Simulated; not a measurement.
# BeTe (F-43m) in the unnamed code: settings compared

One crystal, BeTe, is run at these levels: LDA, PBE; tasks: band structure, single point, equation of state.

Everything below comes from runs of the unnamed code. Logs are shortened: lines on timing, memory, paths and dates and some standing lists are left out, and cuts for length are marked.

## Step 1: The crystal as given

It takes space group F-43m (No. 216, cubic). Conventional cell: a = 5.540 Å, b = 5.540 Å, c = 5.540 Å, α = 90.00°, β = 90.00°, γ = 90.00°. Te (site symmetry -43m) is surrounded by 4 Be at 2.40 Å. Be (site symmetry -43m) has 4 Te at 2.40 Å as nearest neighbours.

## Step 2: Band structure, LDA

input.yaml

```yaml
crystal:
  lattice:
    - [0.0, 2.77, 2.77]
    - [2.77, 0.0, 2.77]
    - [2.77, 2.77, 0.0]
  atoms:
    - { symbol: Te, position: [0.75, 0.75, 0.75] }
    - { symbol: Be, position: [0.0, 0.0, 0.0] }
hamiltonian:
  xc: lda
  pseudopotentials: { kind: paw, xc_functional: lda, accuracy: standard }
kpoints:
  mp_grid: { grid: [8, 8, 8] }
  band_path:
    path:
      - [[0.0, 0.0, 0.0], [0.5, 0.0, 0.5], [0.5, 0.25, 0.75], [0.375, 0.375, 0.75], [0.0, 0.0, 0.0], [0.5, 0.5, 0.5], [0.625, 0.25, 0.625], [0.5, 0.25, 0.75], [0.5, 0.5, 0.5], [0.375, 0.375, 0.75]]
      - [[0.625, 0.25, 0.625], [0.5, 0.0, 0.5]]
    npoints: 14
scf:
  occupations: { method: fermi_dirac, width: 0.05 }
  n_extra_bands: 6
output:
  forces: true
  stress: true
  eigenvalues: true
  fatbands: false
```

Potentials or basis: JTH PAW LDA.

Started as:

```sh
$ dft run input.yaml --threads 2 --pin off --max-ram 5120MiB --backend cpu --events-out ev --progress --plain --runs-dir out
```

The log of the run:

```text
Warning: the checks of this Te dataset prove no rule for summing its radial tables, as where they were carried onto another mesh than they were made on, and Gregory's rule is taken, under which a leading mesh point left out moves its sums only by what lay on the interval it spanned. That does not make them correct, and they differ from Quantum ESPRESSO's on this file; a re-export a fraction of a mesh step off can move them. hamiltonian.pseudopotentials.radial_quadrature: simpson_from_first_knot sums it by `pw.x`'s rule; on a PAW file no value gives `pw.x`'s numbers. What more to know: hamiltonian.pseudopotentials.radial_quadrature, in the input reference
Warning: the checks of this Be dataset prove no rule for summing its radial tables, as where they were carried onto another mesh than they were made on, and Gregory's rule is taken, under which a leading mesh point left out moves its sums only by what lay on the interval it spanned. That does not make them correct, and they differ from Quantum ESPRESSO's on this file; a re-export a fraction of a mesh step off can move them. hamiltonian.pseudopotentials.radial_quadrature: simpson_from_first_knot sums it by `pw.x`'s rule; on a PAW file no value gives `pw.x`'s numbers. What more to know: hamiltonian.pseudopotentials.radial_quadrature, in the input reference
Warning: RAYON_NUM_THREADS=2 ignored (pool sized by the plan → 2); use --threads N
scf.n_extra_bands = 6 over 5 filled bands (N_el = 10.0): the run solves 11 bands
Engine: dft, aarch64-unknown-linux-gnu
Pseudopotentials: kind: paw
Pseudopotential: Te, paw, valence charge 6, recommended cutoff 540 eV (normal), Te.paw
Pseudopotential: Be, paw, valence charge 4, recommended cutoff 990 eV (normal), Be.paw
Functional definition: SPW92
  exchange = slater_x
  correlation = pw_c
Crystal: 2 atoms, lattice volume = 42.508 Å³
Basis set: ecut = 990 eV, 2975 PW (Γ)
Bands: 11, of which v1, the nominal top of the filled ones, is band 5 counted from 1 (4 counted from 0)
Symmetry: 24 space group operations
Space group: F-43m (ITA 216), of the structure as read, at distance tolerance 3.5e-5 Å
k-points: 29 of 512 (time reversal used)
Non-local potential: Te, projectors of the file, l = 0: 2, l = 1: 2
Non-local potential: Be, projectors of the file, l = 0: 2, l = 1: 2
PAW form: compensated (Kresse and Joubert's): semilocal exchange-correlation on the pseudo side sees the compensation charge
PAW one-centre angular grid: Te, 110 points (default); XC on 64 Gauss nodes
PAW one-centre angular grid: Be, 110 points (default); XC on 64 Gauss nodes
Initial density: superposition of atomic densities (chi_scale 0.1, normalization cell, long waves kept (reshape's long-wave potential 0.00 eV rms))
Initial wavefunctions: pseudopotential atomic-orbital guess
Functional: x = slater, c = lda
SCF iter   1: F=—  HF=-5177.603748 eV  |F-HF|=—  |Δ(HF+E_count)|=         —  Δρ=3.60e-2  dr2=8.33e-1  ethr=3.10e-3  ⟨swp⟩=7.2  Hψ=2804  notcnv=0  defer=1
preconditioner: auto → none  [insulator: Δε(μ)=1.866 eV  Ē_g=12.273 eV  σ=0.050 eV  W_gap=1.00  n_scr=8 (ndim 8)  ℏωp=16.1 eV  f_vac=0.002  D(μ)=0.00/eV (n_scr^D=0)  ε∞_Penn≈2.7]
SCF iter   2: F=—  HF=-5177.324662 eV  |F-HF|=—  |Δ(HF+E_count)|=   2.79e-1  Δρ=1.16e-2  dr2=5.63e-2  ethr=3.10e-3  ⟨swp⟩=3.3  Hψ=753  notcnv=0  defer=50
SCF iter   3: F=—  HF=-5177.308901 eV  |F-HF|=—  |Δ(HF+E_count)|=   1.58e-2  Δρ=3.35e-3  dr2=3.43e-3  ethr=5.63e-4  ⟨swp⟩=2.8  Hψ=502  notcnv=0  defer=50
SCF iter   4: F=—  HF=-5177.308308 eV  |F-HF|=—  |Δ(HF+E_count)|=   5.93e-4  Δρ=6.74e-4  dr2=1.16e-4  ethr=3.43e-5  ⟨swp⟩=2.0  Hψ=354  notcnv=0  defer=50
SCF iter   5: F=—  HF=-5177.308316 eV  |F-HF|=—  |Δ(HF+E_count)|=   7.79e-6  Δρ=4.26e-5  dr2=3.85e-7  ethr=1.16e-6  ⟨swp⟩=2.1  Hψ=377  notcnv=0  defer=50
SCF iter   6: F=—  HF=-5177.308316 eV  |F-HF|=—  |Δ(HF+E_count)|=   3.66e-7  Δρ=6.08e-6  dr2=7.67e-9  ethr=1.00e-9  ⟨swp⟩=13.9  Hψ=2455  notcnv=0
SCF iter   7: F=-5177.308316 eV  HF=-5177.308316 eV  |F-HF|=4.91e-11  |Δ(HF+E_count)|=   4.22e-9  Δρ=6.41e-7  dr2=8.87e-11  ethr=7.67e-11  ⟨swp⟩=2.1  Hψ=958  notcnv=0
SCF 1 converged in 7 iterations: F = -5177.308316 eV  dr2 = 8.87e-11
NSCF: frozen V_eff on 142 k-points
SCF converged after 7 iterations
Free energy (F): -5177.308316 eV
Harris-Foulkes:  -5177.308316 eV  (|F-HF|=4.91e-11)
Internal energy: -5177.308316 eV  (E = F + TS)
E sigma→0 (E₀):  -5177.308316 eV
Fermi energy:    6.738264 eV
--- Per-component energies (eV) ---
  E_band       = -179.733629
  E_kinetic    = 121.800286
  E_local      = -95.278005  (includes V_loc(G=0)·N_el)
  E_nonlocal   = -265.205096
  E_hartree    = 68.489453
  E_xc         = -153.061661
  E_vxc        = -139.813865  (∫ρ·V_xc dr)
  E_paw        = -4494.184725  (= ΣΔE_a)
  E_vpaw       = 61.784104  (= ΣTr[D̂ρ^β])
  E_aug_tail   = 0.000087  (compensation charges beyond the density's cutoff)
  E_ewald      = -359.868655
  E_smearing   = -0.000000  (= −TS)
  E_closure    = 0.000000  (closes the sum)
  Σ components = -5177.308316   (vs F -5177.308316, Δ=0.00e0)
--- Forces (eV/Å), atoms counted from 1 ---
  atom   1  Te    -0.00000000     0.00000000     0.00000000
  atom   2  Be    -0.00000000     0.00000000     0.00000000
  max |Σ_I F_I| component: 4.53e-16 eV/Å
--- Stress (GPa, compression-positive) ---
        0.709166       0.000000       0.000000
       -0.000000       0.709166      -0.000000
       -0.000000      -0.000000       0.709166
  P = ⅓ Tr σ = 0.7092 GPa (7.092 kbar)
--- Band table (eV; the first three rows and the last of 29) ---
  k-point 0: bands = ["-92.9693", "-6.8085", "5.8617", "5.8617", "5.8617", "9.4886", "9.4886", "9.4886", "9.9539", "14.6650", "16.7835"]
  k-point 1: bands = ["-92.9693", "-6.6520", "4.4775", "5.6065", "5.6065", "9.4873", "9.8677", "9.8677", "11.2666", "15.0346", "15.6382"]
  k-point 2: bands = ["-92.9693", "-6.2186", "2.3716", "5.1420", "5.1420", "9.2976", "10.4254", "10.4254", "13.2200", "15.2871", "15.3299"]
  k-point 28: bands = ["-92.9693", "-4.7977", "1.1242", "1.9038", "2.4007", "11.1439", "11.4561", "11.6401", "12.4178", "17.3208", "18.1093"]
```

It took 7.1 s on 2 threads of Arm Neoverse V1, shared host; peak memory 0.38 GiB.

Results:

```yaml
Free_energy: -5177.3083 eV
Pressure: 0.7 GPa
Band_gap_on_the_k_mesh: 1.75 eV, indirect (least direct gap 3.63 eV)
Band_gap_along_the_path: 1.75 eV, indirect (least direct gap 3.63 eV)
```

Levels at the corners of the path, in eV from the valence-band top:
```
point  band 2  band 3  band 4  band 5  band 6  band 7  band 8  band 9
    Γ  -12.67    0.00    0.00    0.00    3.63    3.63    3.63    4.09
    X  -10.70   -5.33   -2.80   -2.80    1.75    2.59   10.16   10.16
    W  -10.66   -4.74   -3.96   -3.46    5.28    5.59    5.78    6.56
    K  -10.72   -4.94   -4.16   -2.37    2.59    5.38    8.25    8.59
    Γ  -12.67    0.00    0.00    0.00    3.63    3.63    3.63    4.09
    L  -11.23   -5.84   -1.19   -1.19    3.22    4.61    4.61    8.00
    U  -10.72   -4.94   -4.16   -2.37    2.59    5.38    8.25    8.59
    W  -10.66   -4.74   -3.96   -3.46    5.28    5.59    5.78    6.56
    L  -11.23   -5.84   -1.19   -1.19    3.22    4.61    4.61    8.00
    K  -10.72   -4.94   -4.16   -2.37    2.59    5.38    8.25    8.59
    U  -10.72   -4.94   -4.16   -2.37    2.59    5.38    8.25    8.59
    X  -10.70   -5.33   -2.80   -2.80    1.75    2.59   10.16   10.16
```

Caveat: spin-orbit coupling is left out, which moves the levels of the heavy elements.

## Step 3: Single point, PBE, 19.98 Å³/atom (volume scaled by 0.94)

input.yaml

```yaml
crystal:
  lattice:
    - [0.0, 2.7134535211, 2.7134535211]
    - [2.7134535211, 0.0, 2.7134535211]
    - [2.7134535211, 2.7134535211, 0.0]
  atoms:
    - { symbol: Te, position: [0.75, 0.75, 0.75] }
    - { symbol: Be, position: [0.0, 0.0, 0.0] }
hamiltonian:
  xc: pbe
  pseudopotentials: { kind: nc, source: spms }
kpoints:
  mp_grid: { grid: [8, 8, 8] }
scf:
  occupations: { method: fermi_dirac, width: 0.05 }
output:
  forces: true
  stress: true
  eigenvalues: true
```

Potentials or basis: SPMS NC.

Started as:

```sh
$ dft run input.yaml --threads 2 --pin off --max-ram 5120MiB --backend cpu --events-out ev --progress --plain --runs-dir out
```

The log of the run:

```text
Warning: RAYON_NUM_THREADS=2 ignored (pool sized by the plan → 2); use --threads N
Engine: dft, aarch64-unknown-linux-gnu
Pseudopotentials: kind: nc
Pseudopotential: Te, nc, valence charge 16, recommended cutoff 680.2846561497 eV (normal), Te.nc.paw
Pseudopotential: Be, nc, valence charge 4, recommended cutoff 707.4960423956879 eV (normal), Be.nc.paw
Functional definition: PBE
  parameter kappa = 0.804
  parameter beta = 0.06672455060314922
  exchange = pbe_x(kappa = kappa, mu = beta*pi^2/3)
  correlation = pbe_c(beta = beta)
Crystal: 2 atoms, lattice volume = 39.957 Å³
Basis set: ecut = 707.4960423956879 eV, 1687 PW (Γ), exchange–correlation on 72×72×72 points (8 copies of the dense FFT grid, shifted against one another)
Bands: 14, of which v1, the nominal top of the filled ones, is band 10 counted from 1 (9 counted from 0)
Symmetry: 24 space group operations
Space group: F-43m (ITA 216), of the structure as read, at distance tolerance 3.4e-5 Å
k-points: 29 of 512 (time reversal used)
Non-local potential: Te, projectors of the file, l = 0: 2, l = 1: 2, l = 2: 2
Non-local potential: Be, projectors of the file, l = 0: 2, l = 1: 2
Initial density: superposition of atomic densities (chi_scale 0.1, normalization cell, long waves kept (reshape's long-wave potential 0.00 eV rms))
Initial wavefunctions: pseudopotential atomic-orbital guess
Functional: x = pbe(κ = 0.804, μ = 0.2195149727645171), c = pbe(β = 0.06672455060314922)
SCF iter   1: F=—  HF=-3073.489563 eV  |F-HF|=—  |Δ(HF+E_count)|=         —  Δρ=4.26e-2  dr2=1.04e0  ethr=3.10e-3  ⟨swp⟩=6.8  Hψ=2783  notcnv=0
preconditioner: auto → none  [insulator: Δε(μ)=1.683 eV  Ē_g=10.801 eV  σ=0.050 eV  W_gap=1.00  n_scr=14 (ndim 8)  ℏωp=16.6 eV  f_vac=0.000  D(μ)=0.00/eV (n_scr^D=0)  ε∞_Penn≈3.4]
SCF iter   2: F=—  HF=-3073.160367 eV  |F-HF|=—  |Δ(HF+E_count)|=   3.29e-1  Δρ=1.43e-2  dr2=6.60e-2  ethr=3.10e-3  ⟨swp⟩=3.1  Hψ=910  notcnv=0
SCF iter   3: F=—  HF=-3073.153581 eV  |F-HF|=—  |Δ(HF+E_count)|=   6.79e-3  Δρ=5.24e-3  dr2=5.90e-3  ethr=3.30e-4  ⟨swp⟩=2.1  Hψ=636  notcnv=0
SCF iter   4: F=—  HF=-3073.154633 eV  |F-HF|=—  |Δ(HF+E_count)|=   1.05e-3  Δρ=1.05e-3  dr2=1.76e-4  ethr=2.95e-5  ⟨swp⟩=2.2  Hψ=669  notcnv=0
SCF iter   5: F=—  HF=-3073.154727 eV  |F-HF|=—  |Δ(HF+E_count)|=   9.41e-5  Δρ=7.89e-5  dr2=1.25e-6  ethr=8.82e-7  ⟨swp⟩=2.0  Hψ=522  notcnv=0
SCF iter   6: F=—  HF=-3073.154722 eV  |F-HF|=—  |Δ(HF+E_count)|=   5.63e-6  Δρ=1.20e-5  dr2=2.02e-8  ethr=5.00e-10  ⟨swp⟩=12.8  Hψ=3017  notcnv=0
SCF iter   7: F=-3073.154722 eV  HF=-3073.154722 eV  |F-HF|=2.89e-10  |Δ(HF+E_count)|=   3.44e-8  Δρ=1.08e-6  dr2=5.15e-10  ethr=1.01e-10  ⟨swp⟩=3.0  Hψ=1545  notcnv=0
SCF 1 converged in 7 iterations: F = -3073.154722 eV  dr2 = 5.15e-10
SCF converged after 7 iterations
Free energy (F): -3073.154722 eV
Harris-Foulkes:  -3073.154722 eV  (|F-HF|=2.89e-10)
Internal energy: -3073.154722 eV  (E = F + TS)
E sigma→0 (E₀):  -3073.154722 eV
Fermi energy:    10.649057 eV
--- Per-component energies (eV) ---
  E_band       = -412.911371
  E_kinetic    = 1471.523159
  E_local      = -2036.694020  (includes V_loc(G=0)·N_el)
  E_nonlocal   = -731.757228
  E_hartree    = 673.260854
  E_xc         = -658.813951
  E_vxc        = -462.504822  (∫ρ·V_xc dr)
  E_ewald      = -1790.673536
  E_smearing   = -0.000000  (= −TS)
  E_closure    = -0.000000  (closes the sum)
  Σ components = -3073.154722   (vs F -3073.154722, Δ=0.00e0)
--- Forces (eV/Å), atoms counted from 1 ---
  atom   1  Te     0.00000000    -0.00000000     0.00000000
  atom   2  Be    -0.00000000    -0.00000000    -0.00000000
  max |Σ_I F_I| component: 1.02e-16 eV/Å
--- Stress (GPa, compression-positive) ---
        9.427264      -0.000000      -0.000000
        0.000000       9.427264       0.000000
       -0.000000       0.000000       9.427264
  P = ⅓ Tr σ = 9.4273 GPa (94.273 kbar)
--- Band table (eV; the first three rows and the last of 29) ---
  k-point 0: bands = ["-90.4968", "-26.7772", "-26.7772", "-26.7772", "-26.7582", "-26.7582", "-3.2894", "9.7999", "9.7999", "9.7999", "13.3390", "13.3390", "13.3390", "14.4786"]
  k-point 1: bands = ["-90.4969", "-26.7767", "-26.7764", "-26.7764", "-26.7582", "-26.7582", "-3.1174", "8.3329", "9.5118", "9.5118", "13.5132", "13.7463", "13.7463", "15.6606"]
  k-point 2: bands = ["-90.4969", "-26.7756", "-26.7747", "-26.7747", "-26.7578", "-26.7578", "-2.6361", "6.0827", "8.9955", "8.9955", "13.3925", "14.3317", "14.3317", "17.4421"]
  k-point 28: bands = ["-90.4969", "-26.7734", "-26.7726", "-26.7666", "-26.7596", "-26.7558", "-0.9971", "4.7190", "5.4860", "6.0285", "15.1702", "15.3056", "15.6524", "16.4931"]
```

Wall time 2.2 s (2 threads of Arm Neoverse V1, shared host); peak memory 0.29 GiB.

What came out:

- Free energy: -3073.1547 eV
- Pressure: 9.4 GPa
- Band gap on the k mesh: 1.70 eV, indirect (least direct gap 3.54 eV)

Caveat: spin-orbit coupling is left out, which moves the levels of the heavy elements.

## Step 4: Single point, PBE, 20.40 Å³/atom (volume scaled by 0.96)

input.yaml, as its differences from that of step 3:

```diff
@@ -2,5 +2,5 @@
   lattice:
-    - [0.0, 2.7134535211, 2.7134535211]
-    - [2.7134535211, 0.0, 2.7134535211]
-    - [2.7134535211, 2.7134535211, 0.0]
+    - [0.0, 2.7325629784, 2.7325629784]
+    - [2.7325629784, 0.0, 2.7325629784]
+    - [2.7325629784, 2.7325629784, 0.0]
   atoms:
```

Started as:

```sh
$ dft run input.yaml --threads 2 --pin off --max-ram 5120MiB --backend cpu --events-out ev --progress --plain --runs-dir out
```

Run time: 2.2 s. Hardware: 2 threads of Arm Neoverse V1, shared host; peak memory 0.29 GiB.

Results (log left out):

```
Free energy            : -3073.1997 eV
Pressure               : 7.6 GPa
Band gap on the k mesh : 1.76 eV, indirect (least direct gap 3.56 eV)
```

Caveat: spin-orbit coupling is left out, which moves the levels of the heavy elements.

## Step 5: Single point, PBE, 20.83 Å³/atom (volume scaled by 0.98)

input.yaml, as its differences from that of step 4:

```diff
@@ -2,5 +2,5 @@
   lattice:
-    - [0.0, 2.7325629784, 2.7325629784]
-    - [2.7325629784, 0.0, 2.7325629784]
-    - [2.7325629784, 2.7325629784, 0.0]
+    - [0.0, 2.7514088358, 2.7514088358]
+    - [2.7514088358, 0.0, 2.7514088358]
+    - [2.7514088358, 2.7514088358, 0.0]
   atoms:
```

Started as:

```sh
$ dft run input.yaml --threads 2 --pin off --max-ram 5120MiB --backend cpu --events-out ev --progress --plain --runs-dir out
```

Wall time 2.2 s (2 threads of Arm Neoverse V1, shared host); peak memory 0.29 GiB.

Results (log left out):

```
Free energy            : -3073.2353 eV
Pressure               : 5.9 GPa
Band gap on the k mesh : 1.81 eV, indirect (least direct gap 3.58 eV)
```

Caveat: spin-orbit coupling is left out, which moves the levels of the heavy elements.

## Step 6: Single point, PBE, 21.25 Å³/atom

input.yaml, as its differences from that of step 5:

```diff
@@ -2,5 +2,5 @@
   lattice:
-    - [0.0, 2.7514088358, 2.7514088358]
-    - [2.7514088358, 0.0, 2.7514088358]
-    - [2.7514088358, 2.7514088358, 0.0]
+    - [0.0, 2.77, 2.77]
+    - [2.77, 0.0, 2.77]
+    - [2.77, 2.77, 0.0]
   atoms:
@@ -19 +19,5 @@
   eigenvalues: true
+  write_density: true
+  write_potential: true
+  elf: true
+  volumetric_format: npy
```

Potentials or basis: SPMS NC.

Started as:

```sh
$ dft run input.yaml --threads 2 --pin off --max-ram 5120MiB --backend cpu --events-out ev --progress --plain --runs-dir out
```

It took 3.3 s on 2 threads of Arm Neoverse V1, shared host; peak memory 0.3 GiB.

The run converged. Its results:

```yaml
Free_energy: -3073.2623 eV
Pressure: 4.3 GPa
Band_gap_on_the_k_mesh: 1.87 eV, indirect (least direct gap 3.60 eV)
```

Caveat: spin-orbit coupling is left out, which moves the levels of the heavy elements.

## Step 7: Single point, PBE, 21.68 Å³/atom (volume scaled by 1.02)

input.yaml, as its differences from that of step 6:

```diff
@@ -2,5 +2,5 @@
   lattice:
-    - [0.0, 2.77, 2.77]
-    - [2.77, 0.0, 2.77]
-    - [2.77, 2.77, 0.0]
+    - [0.0, 2.7883449055, 2.7883449055]
+    - [2.7883449055, 0.0, 2.7883449055]
+    - [2.7883449055, 2.7883449055, 0.0]
   atoms:
@@ -19,5 +19 @@
   eigenvalues: true
-  write_density: true
-  write_potential: true
-  elf: true
-  volumetric_format: npy
```

Started as:

```sh
$ dft run input.yaml --threads 2 --pin off --max-ram 5120MiB --backend cpu --events-out ev --progress --plain --runs-dir out
```

Run time: 2.2 s. Hardware: 2 threads of Arm Neoverse V1, shared host; peak memory 0.29 GiB.

Results (log left out):

- Free energy: -3073.2815 eV
- Pressure: 2.9 GPa
- Band gap on the k mesh: 1.92 eV, indirect (least direct gap 3.62 eV)

Caveat: spin-orbit coupling is left out, which moves the levels of the heavy elements.

## Step 8: Single point, PBE, 22.10 Å³/atom (volume scaled by 1.04)

input.yaml, as its differences from that of step 7:

```diff
@@ -2,5 +2,5 @@
   lattice:
-    - [0.0, 2.7883449055, 2.7883449055]
-    - [2.7883449055, 0.0, 2.7883449055]
-    - [2.7883449055, 2.7883449055, 0.0]
+    - [0.0, 2.8064515486, 2.8064515486]
+    - [2.8064515486, 0.0, 2.8064515486]
+    - [2.8064515486, 2.8064515486, 0.0]
   atoms:
```

Started as:

```sh
$ dft run input.yaml --threads 2 --pin off --max-ram 5120MiB --backend cpu --events-out ev --progress --plain --runs-dir out
```

Wall time 2.2 s (2 threads of Arm Neoverse V1, shared host); peak memory 0.29 GiB.

The run converged. Its results:

```
Free energy            : -3073.2937 eV
Pressure               : 1.7 GPa
Band gap on the k mesh : 1.97 eV, indirect (least direct gap 3.63 eV)
```

Caveat: spin-orbit coupling is left out, which moves the levels of the heavy elements.

## Step 9: Single point, PBE, 22.53 Å³/atom (volume scaled by 1.06)

input.yaml, as its differences from that of step 8:

```diff
@@ -2,5 +2,5 @@
   lattice:
-    - [0.0, 2.8064515486, 2.8064515486]
-    - [2.8064515486, 0.0, 2.8064515486]
-    - [2.8064515486, 2.8064515486, 0.0]
+    - [0.0, 2.8243275181, 2.8243275181]
+    - [2.8243275181, 0.0, 2.8243275181]
+    - [2.8243275181, 2.8243275181, 0.0]
   atoms:
```

Potentials or basis: SPMS NC.

Started as:

```sh
$ dft run input.yaml --threads 2 --pin off --max-ram 5120MiB --backend cpu --events-out ev --progress --plain --runs-dir out
```

Wall time 2.2 s (2 threads of Arm Neoverse V1, shared host); peak memory 0.3 GiB.

It converged, with:

```
Free energy            : -3073.2993 eV
Pressure               : 0.5 GPa
Band gap on the k mesh : 2.01 eV, indirect (least direct gap 3.65 eV)
```

Caveat: spin-orbit coupling is left out, which moves the levels of the heavy elements.

## Step 10: Equation of state, PBE

No new run: the results of the series are fitted here.

Results:

```yaml
Equilibrium_volume: "22.73 Å³/atom (rough: see the caveat)"
Bulk_modulus: 57 GPa (rough)
```

Energy against volume, from the lowest point:
```csv
volume (Å³/atom),energy (meV/atom)
19.979,72.30
20.404,49.80
20.829,32.00
21.254,18.51
21.679,8.90
22.104,2.83
22.529,0.00
```

Caveat: the minimum lies near or beyond the end of the volumes run.
